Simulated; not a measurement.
**LiGaO2: short molecular dynamics at 450 K**

Computed with DFT PBE, scalar-relativistic, plane waves, PAW. Cutoff 420 eV, shifted (0.0, 0.0, 0.5 steps) 3×3×2 k-points, Fermi–Dirac smearing of 0.039 eV. The mesh is coarse. No spin polarisation.

16 atoms, starting at 1.01 times the perfect crystal's volume (space group R-3m, the cell as given, not relaxed at this level); Nosé–Hoover thermostat at 450 K, fixed cell; 31 steps of 1.5 fs. The run is short and not equilibrated.

First frame:

```xyz
16
Lattice="2.9210 -5.0593 0.0000 5.8419 0.0000 0.0000 2.9210 -1.6864 4.8380" Properties=species:S:1:pos:R:3 pbc="T T T"
Li    1.4605   -2.5296    0.0000
Li    0.0000    0.0000    0.0000
Li    4.3815   -2.5296    0.0000
Li    2.9210    0.0000    0.0000
Ga    4.3815   -0.8432    2.4190
Ga    5.8419   -3.3728    2.4190
Ga    1.4605   -0.8432    2.4190
Ga    2.9210   -3.3728    2.4190
O     7.3024   -2.5296    3.5080
O     8.7629   -5.0593    3.5080
O     4.3815   -2.5296    3.5080
O     5.8419   -5.0593    3.5080
O     4.3815   -4.2161    1.3300
O     2.9210   -1.6864    1.3300
O     7.3024   -4.2161    1.3300
O     5.8419   -1.6864    1.3300
```

| Item | Value |
| --- | --- |
| Mean temperature over the second half | 177 K |
| Mean pressure over the second half (kinetic part included) | 4.5 GPa |
| Mean potential energy above the perfect crystal (as given, at volume ratio 1; besides heat the difference comes from the crystal's own forces of up to 0.30 eV/Å and pressure of 6.1 GPa; its own run had another smearing, without effect beside its gap) | 31 meV/atom |
| Drift of the conserved energy over the run | 0.13 meV/atom |
| Mean-square drift of Ga from first to last step (mean shift of all atoms removed) | 0.01 Å² |
| Mean-square drift of Li from first to last step (mean shift of all atoms removed) | 0.06 Å² |
| Mean-square drift of O from first to last step (mean shift of all atoms removed) | 0.01 Å² |

Pair distribution functions g(r), second half of the run, up to half the cell's height:

```
r (Å) Ga-O  Li-O
 1.75   0.0   0.0
 1.85   0.1   1.2
 1.95   8.3   3.2
 2.05  10.8   5.1
 2.15   1.7   4.1
 2.25   0.0   2.1
```

Along the run (potential energy from its first value; pressure with the kinetic part):

```csv
t (fs),T (K),ΔE_pot (meV/atom),P (GPa)
0.0,450,0.0,4.9
1.5,443,0.9,5.1
3.0,425,3.1,5.3
4.5,398,6.3,5.5
6.0,364,10.5,5.7
7.5,325,15.2,5.9
9.0,285,20.1,6.1
10.5,246,24.8,6.2
12.0,212,29.1,6.3
13.5,183,32.6,6.3
15.0,162,35.2,6.3
16.5,149,36.8,6.2
18.0,144,37.4,6.1
19.5,146,37.1,5.9
21.0,154,36.2,5.7
22.5,166,34.9,5.5
24.0,178,33.4,5.2
25.5,191,31.9,5.0
27.0,201,30.8,4.7
28.5,207,30.1,4.5
30.0,209,30.0,4.4
31.5,206,30.4,4.2
33.0,200,31.3,4.1
34.5,190,32.6,4.1
36.0,178,34.2,4.1
37.5,166,35.8,4.1
39.0,155,37.3,4.2
40.5,147,38.4,4.3
42.0,143,38.9,4.4
43.5,145,38.8,4.6
45.0,154,37.9,4.8
46.5,168,36.2,4.9
```

Wall-clock times with 16 atoms in the input: PBE single point, 2.8 s; PBE dynamics run, 70 s. They ran on 4 threads (processor not recorded). Launch command: `dft run input.yaml --threads 4 --pin off --max-ram 5120MiB --backend cpu --events-out ev --progress --plain --runs-dir out`. This isn't a like-for-like benchmark. The program was a development build.
